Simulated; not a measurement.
**Run record: TiFe**

TiFe is taken as an experimental structure (space group Pm-3m), 2 atoms in the cell. Source: COD entry 1522778, which need not be the ambient phase.

These are results of an electronic-structure code, DFT, PBE, PAW, plane waves, scalar-relativistic, not measurements.

The input:

```yaml
crystal:
  lattice:
    - [2.976, 0.0, 0.0]
    - [0.0, 2.976, 0.0]
    - [0.0, 0.0, 2.976]
  atoms:
    - { symbol: Ti, position: [0.5, 0.5, 0.5], spin: 1.0 }
    - { symbol: Fe, position: [0.0, 0.0, 0.0], spin: 4.0 }
magnetization:
  spin_polarized: true
hamiltonian:
  xc: pbe
  pseudopotentials: { kind: paw }
basis:
  ecutwfc: 420
kpoints:
  mp_grid: { grid: [8, 8, 8] }
scf:
  occupations: { method: fermi_dirac, width: 0.1 }
output:
  forces: true
  stress: true
```

What the program printed (shortened):

```
Pseudopotentials: kind: paw
Pseudopotential: Ti, paw, valence charge 12, recommended cutoff 420 eV (normal), Ti.paw
Pseudopotential: Fe, paw, valence charge 16, recommended cutoff 420 eV (normal), Fe.paw
Functional definition: PBE
Crystal: 2 atoms, lattice volume = 26.357 Å³
Basis set: ecut = 420 eV, 485 PW (Γ), exchange–correlation on 40×40×40 points (8 copies of the dense FFT grid, shifted against one another)
Bands: 21, of which v1, the nominal top of the filled ones, is band 14 counted from 1 (13 counted from 0)
Symmetry: 48 space group operations
Space group: Pm-3m (ITA 221), of the structure as read, at distance tolerance 3.0e-5 Å
Magnetic group: BNS 221.92 (UNI 1594), of the structure as read, at distance tolerance 3.0e-5 Å
k-points: 35 of 512
Non-local potential: Ti, projectors of the file, l = 0: 3, l = 1: 2, l = 2: 3, l = 3: 1
Non-local potential: Fe, projectors of the file, l = 0: 3, l = 1: 2, l = 2: 3, l = 3: 1
Initial density: superposition of atomic densities (chi_scale 0.1, normalization cell)
Starting moments: Σ|m| = 5 μB on 2 of 2 sites
Initial wavefunctions: pseudopotential atomic-orbital guess
Functional: x = pbe(κ = 0.804, μ = 0.2195149727645171), c = pbe(β = 0.06672455060314922)
SCF iter   1: F=—  HF=-6982.938544 eV  |F-HF|=—  |Δ(HF+E_count)|=         —  Δρ=2.81e-1 (↑2.81e-1 ↓1.90e-1)  dr2=2.43e0  dr2_m=1.31e1  M=0.433 μB ∫|m|=1.180 μB  β_m=0.30  ethr=3.10e-3  ⟨swp⟩=3.8  Hψ=5372  notcnv=0
Mixer restart at iter 1: flushing history
preconditioner: auto → none  [metal: Δε(μ)=0.017 eV  Ē_g=6.365 eV  σ=0.100 eV  W_gap=0.04  n_scr=6 (ndim 8)  ℏωp=25.1 eV  f_vac=0.000  D(μ)=1.58/eV (n_scr^D=18)  sad-step TF]
SCF iter   2: F=—  HF=-6981.108448 eV  |F-HF|=—  |Δ(HF+E_count)|=    1.83e0  Δρ=1.74e-1 (↑1.74e-1 ↓1.57e-1)  dr2=7.48e-1  dr2_m=6.45e0  M=0.413 μB ∫|m|=1.198 μB  β_m=0.61  ethr=3.10e-3  ⟨swp⟩=2.6  Hψ=2927  notcnv=0  defer=20
SCF iter   3: F=—  HF=-6983.064848 eV  |F-HF|=—  |Δ(HF+E_count)|=    1.96e0  Δρ=1.90e-1 (↑1.90e-1 ↓7.62e-2)  dr2=1.58e1  dr2_m=8.74e-1  M=0.020 μB ∫|m|=0.596 μB  β_m=0.43  ethr=2.67e-3  ⟨swp⟩=3.8  Hψ=3779  notcnv=0  defer=20
SCF iter   4: F=—  HF=-6980.942955 eV  |F-HF|=—  |Δ(HF+E_count)|=    2.12e0  Δρ=2.88e-2 (↑1.94e-2 ↓2.88e-2)  dr2=2.10e-2  dr2_m=1.38e-1  M=0.053 μB ∫|m|=0.662 μB  β_m=0.53  ethr=2.67e-3  ⟨swp⟩=3.4  Hψ=3910  notcnv=0  defer=7
SCF iter   5: F=—  HF=-6981.002600 eV  |F-HF|=—  |Δ(HF+E_count)|=   5.96e-2  Δρ=9.78e-3 (↑7.94e-3 ↓9.78e-3)  dr2=1.37e-2  dr2_m=1.53e-2  M=0.031 μB ∫|m|=0.474 μB  β_m=0.75  ethr=7.50e-5  ⟨swp⟩=2.1  Hψ=3079  notcnv=0  defer=11
SCF iter   6: F=—  HF=-6981.004605 eV  |F-HF|=—  |Δ(HF+E_count)|=   2.01e-3  Δρ=9.87e-3 (↑6.46e-3 ↓9.87e-3)  dr2=5.48e-3  dr2_m=1.50e-2  M=0.038 μB ∫|m|=0.378 μB  β_m=0.76  ethr=4.91e-5  ⟨swp⟩=2.2  Hψ=2431  notcnv=0  defer=11
SCF iter   7: F=—  HF=-6981.004146 eV  |F-HF|=—  |Δ(HF+E_count)|=   4.59e-4  Δρ=6.25e-3 (↑6.25e-3 ↓1.65e-3)  dr2=5.23e-3  dr2_m=3.56e-3  M=0.024 μB ∫|m|=0.208 μB  β_m=0.88  ethr=1.96e-5  ⟨swp⟩=2.1  Hψ=2710  notcnv=0  defer=11
SCF iter   8: F=—  HF=-6981.004942 eV  |F-HF|=—  |Δ(HF+E_count)|=   7.96e-4  Δρ=3.43e-3 (↑3.43e-3 ↓1.19e-3)  dr2=4.00e-3  dr2_m=4.60e-4  M=0.014 μB ∫|m|=0.108 μB  β_m=0.94  ethr=1.87e-5  ⟨swp⟩=1.5  Hψ=1789  notcnv=0  defer=10
SCF iter   9: F=—  HF=-6981.005088 eV  |F-HF|=—  |Δ(HF+E_count)|=   1.46e-4  Δρ=7.28e-4 (↑7.28e-4 ↓7.07e-4)  dr2=1.41e-6  dr2_m=1.24e-4  M=0.006 μB ∫|m|=0.045 μB  β_m=0.97  ethr=1.43e-5  ⟨swp⟩=2.0  Hψ=1798  notcnv=0  defer=10
SCF iter  10: F=—  HF=-6981.005109 eV  |F-HF|=—  |Δ(HF+E_count)|=   2.16e-5  Δρ=9.62e-5 (↑7.48e-5 ↓9.62e-5)  dr2=3.83e-6  dr2_m=4.23e-7  M=0.001 μB ∫|m|=0.002 μB  β_m=0.98  ethr=5.04e-9  ⟨swp⟩=3.0  Hψ=3016  notcnv=0  defer=10
SCF iter  11: F=—  HF=-6981.005104 eV  |F-HF|=—  |Δ(HF+E_count)|=   4.99e-6  Δρ=9.02e-5 (↑8.07e-5 ↓9.02e-5)  dr2=8.12e-8  dr2_m=1.76e-6  M=-0.001 μB ∫|m|=0.005 μB  β_m=0.86  ethr=5.04e-9  ⟨swp⟩=2.0  Hψ=2544  notcnv=0  defer=10
SCF iter  12: F=—  HF=-6981.005105 eV  |F-HF|=—  |Δ(HF+E_count)|=   1.79e-7  Δρ=2.40e-5 (↑1.06e-5 ↓2.40e-5)  dr2=4.14e-8  dr2_m=7.15e-8  M=-0.000 μB ∫|m|=0.001 μB  β_m=0.81  ethr=2.90e-10  ⟨swp⟩=2.6  Hψ=2598  notcnv=0  defer=10
SCF iter  13: F=—  HF=-6981.005105 eV  |F-HF|=—  |Δ(HF+E_count)|=   1.11e-8  Δρ=4.10e-6 (↑4.10e-6 ↓1.51e-6)  dr2=6.27e-9  dr2_m=6.14e-10  M=-0.000 μB ∫|m|=0.000 μB  β_m=0.78  ethr=1.48e-10  ⟨swp⟩=2.1  Hψ=2254  notcnv=0  defer=10
SCF iter  14: F=—  HF=-6981.005105 eV  |F-HF|=—  |Δ(HF+E_count)|=  1.17e-10  Δρ=3.27e-7 (↑3.01e-7 ↓3.27e-7)  dr2=8.17e-12  dr2_m=1.52e-11  M=0.000 μB ∫|m|=0.000 μB  β_m=0.89  ethr=2.24e-11  ⟨swp⟩=1.6  Hψ=1706  notcnv=0  defer=10
SCF iter  15: F=-6981.005105 eV  HF=-6981.005105 eV  |F-HF|=4.64e-11  |Δ(HF+E_count)|=  2.91e-11  Δρ=2.32e-7 (↑1.70e-7 ↓2.32e-7)  dr2=4.85e-11  dr2_m=1.62e-12  M=0.000 μB ∫|m|=0.000 μB  ethr=1.00e-12  ⟨swp⟩=1.0  Hψ=3314  notcnv=0
SCF 1 converged in 15 iterations: F = -6981.005105 eV  dr2 = 4.85e-11
  greatest PAW one-centre occupation: 1.000 electrons in one spin orbital (limit 2), on the Fe atom at site 1 (counted from 0), in its partial waves of l = 0
WARN: the starting moments were not kept: the SCF closed with an absolute magnetisation of 1.2e-5 μB, where they sum to 5 μB in size (2 sites). That is at most 0.1 of that sum. Measured as dr2_m measures the in/out step, that magnetisation stands 1.0e-10 eV from none, at or under the dr2_threshold of 1.0e-7 eV: it is no larger than a step whose dr2_m would equal this threshold. The system may hold no moment; this SCF shows only that its start led to no more than that. [...]
SCF converged after 15 iterations
Magnetization: 0.0000 μB (14.0000 up, 14.0000 down)
Absolute magnetization: 0.0000 μB (∫|ρ↑−ρ↓|, with the PAW one-centre terms)
Spin contamination: 0.0000 ħ² per cell (⟨S²⟩ above its minimum at these occupations)
Per-site moments (μB) at R_I (Å): [(-3.0919e-6, 1.0631), (7.0431e-6, 1.0631)]
Free energy (F): -6981.005105 eV
Harris-Foulkes:  -6981.005105 eV  (|F-HF|=4.64e-11)
Internal energy: -6980.975367 eV  (E = F + TS)
E sigma→0 (E₀):  -6980.990236 eV
Entropy (-TS):   -0.029737 eV (-14.869 meV/atom)
Fermi energy:    17.029009 eV
--- Per-component energies (eV) ---
  E_band       = -353.633006
  E_kinetic    = 628.471466
  E_local      = -2961.868411  (includes V_loc(G=0)·N_el)
  E_nonlocal   = 221.246237
  E_hartree    = 1251.273065
  E_xc         = -217.223053
  E_vxc        = -276.257257  (∫ρ·V_xc dr)
  E_paw        = -2412.165365  (= ΣΔE_a)
  E_vpaw       = -467.771950  (= ΣTr[D̂ρ^β])
  E_aug_tail   = 0.000892  (compensation charges beyond the density's cutoff)
  E_ewald      = -3490.710198
  E_smearing   = -0.029737  (= −TS)
  E_closure    = 0.000000  (closes the sum)
  Σ components = -6981.005105   (vs F -6981.005105, Δ=0.00e0)
--- Forces (eV/Å), atoms counted from 1 ---
  atom   1  Ti     0.00000000    -0.00000000     0.00000000
  atom   2  Fe    -0.00000000     0.00000000     0.00000000
  max |Σ_I F_I| component: 6.36e-29 eV/Å
--- Stress (GPa, compression-positive) ---
       -4.002238       0.000000       0.000000
        0.000000      -4.002238       0.000000
        0.000000       0.000000      -4.002238
  P = ⅓ Tr σ = -4.0022 GPa (-40.022 kbar)
```

The program warns that the starting moments weren't kept.

The run took 2.3 s on 2 threads of x86-64 server CPU, on a shared host, peak memory 0.41 GiB.
